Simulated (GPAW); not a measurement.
CuF2: changing the Hubbard U on Cu d

```xyz
3
Lattice="3.7470 0.0000 0.0000 0.0000 3.7470 0.0000 0.0000 0.0000 3.6073" Properties=species:S:1:pos:R:3 pbc="T T T"
Cu    0.0000    0.0000    0.0000
F     0.0000    1.8735    0.0000
F     1.8735    0.0000    0.0000
```

The cell comes from a database or a generator and needn't be the stable form of this composition.

Kept alike: task band structure; functional PBEsol; k mesh 7 × 7 × 7; occupations fermi-dirac, width 0.05 eV; no spin polarisation. Program: GPAW, PAW data sets generated for this functional, cutoff 800 eV. The mesh is that of the run's cell of 3 atoms. No spin-orbit coupling.

```tsv
Hubbard U on Cu d, U (eV)	pressure (GPa)
0	-2.82
1	-2.88
2	-2.94
3	-3.01
4	?
6	-3.22
8	-3.40
```

Pressure is positive in compression; the values hold the error of the finite cutoff, so their zero can differ a little from the energy's minimum. U acts here on a shell without spin polarisation. For a metal such a mesh leaves the last digits unconverged. How U acts hangs on the program's projectors.

Task: Fit the rows shown and predict the run at 4 eV.

Result: A least-squares parabola through the rows shown is pressure = -0.00218 U² - 0.0543 U - 2.822 (largest miss 0.006); at U = 4 it gives -3.07 GPa. The run gave: pressure -3.07 GPa.

Wall times with 3 atoms in the input: PBEsol band structure, 48 s; PBEsol+U band structure (6 runs), 48 to 49 s each. They ran on one thread of AMD EPYC 7R43 (Zen 3). This isn't a like-for-like benchmark. The hosts were shared, so the times are rough.
